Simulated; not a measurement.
```yaml
crystal:
  lattice:
    - [4.224990136, 0.0, 0.0]
    - [0.0, 4.224990136, 0.0]
    - [0.0, 0.0, 7.1015151229]
  atoms:
    - { symbol: La, position: [0.5, 0.0, 0.679] }
    - { symbol: La, position: [0.0, 0.5, 0.321] }
    - { symbol: Si, position: [0.5, 0.0, 0.175] }
    - { symbol: Si, position: [0.0, 0.5, 0.825] }
    - { symbol: Ru, position: [0.0, 0.0, 0.0] }
    - { symbol: Ru, position: [0.5, 0.5, 0.0] }
basis:
  ecutwfc: 420
  ecutrho_ratio: 4
kpoints:
  mp_grid: { grid: [6, 6, 4] }
hamiltonian:
  xc: pbe
scf:
  occupations: { method: gaussian, width: 0.05 }
output:
  forces: true
  stress: true
  eigenvalues: true
relax:
  f_tol: 0.03
  max_steps: 60
  cell: { stress_tol: 0.3 }
```

Problem. What does this input ask for?

Solution. It asks for a full relaxation of cell and atoms of LaRuSi with PBE (scalar-relativistic), a cutoff of 420 eV (density cutoff 4 times that), a Γ-centred 6×6×4 mesh and Gaussian smearing of 0.05 eV, without spin polarisation. Stop at forces under 0.03 eV/Å and stress under 0.3 GPa, or after 60 steps. Forces, stress and eigenvalues are wanted.

Problem. How large is the problem?

Solution. 62 valence electrons, 2511 plane waves at Γ (in the final cell), 16 symmetry operations and 30 irreducible k-points; it took 27 SCF iterations in all.

Launched as:
```sh
dft run input.yaml --threads 4 --pin off --max-ram 8192MiB --backend cpu --events-out ev --progress --plain --runs-dir out
```

Problem. About how long does the run take on 4 threads of Arm Neoverse V1, with other jobs on the host, and how much memory does it need?

Solution. About 13 s, with a peak of 0.56 GiB.

The chain of runs began from a cell as deposited in COD, expanded in volume.
